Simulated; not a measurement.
SnPt:

```
Pt Sn
1.0
     4.10140    0.00000    0.00000
    -2.05070    3.55192    0.00000
     0.00000    0.00000    5.44050
Pt Sn
2 2
Cartesian
  0.0000 0.0000 2.7203
  0.0000 0.0000 0.0000
  2.0507 1.1840 4.0804
  0.0000 2.3679 1.3601
```

- Program: an electronic-structure code
- Task: relaxation of cell and atoms
- Functional: PBEsol
- Dispersion: D3(BJ)
- Potentials or basis: built-in PAW
- Cutoff: 420 eV (not typed: the program's choice for these potentials)
- k mesh: 8 × 8 × 5
- Occupations: fermi-dirac, width 0.05 eV
- Spin: no spin polarisation

At the start: volume 19.81 Å³/atom.

How do energy, volume and symmetry change on relaxing?

It ends after 4 steps and the volume is 19.45 Å³/atom (-1.8 %); space group P6_3/mmc (No. 194, to 0.05 Å).

Step by step:
```
step  energy change (eV)  largest force (eV/Å)  volume (Å³)
   1              0.0000                0.0000        79.26
   2             -0.0147                0.0000        77.89
   3             -0.0148                0.0000        77.80
   4             -0.0139                0.0000        77.80
```

Final structure:
```xyz
4
Lattice="4.0786 0.0000 0.0000 -2.0393 3.5322 0.0000 0.0000 0.0000 5.4000" Properties=species:S:1:pos:R:3 pbc="T T T"
Pt    0.0000    0.0000    2.7000
Pt    0.0000    0.0000    0.0000
Sn    2.0393    1.1774    4.0500
Sn    0.0000    2.3548    1.3500
```

Caveat: the plane-wave basis is chosen anew once the cell has moved, so the energies of steps on either side of that aren't comparable; pairwise dispersion overbinds metals, which lowers pressure and volume; the PAW data sets come from PBE, with cores solved anew for the run's functional, which leaves a small shift of forces and pressure.

Cost: the PBEsol+D3(BJ) cell relaxation behind this (4 atoms in its input) took 15 s on 2 threads of Arm Neoverse V2, with a peak memory of 0.41 GiB. The command was `dft run input.yaml --threads 2 --pin off --max-ram 5632MiB --backend cpu --events-out ev --progress --plain --runs-dir out`. The host was shared, so the time is rough. The program was a development build.
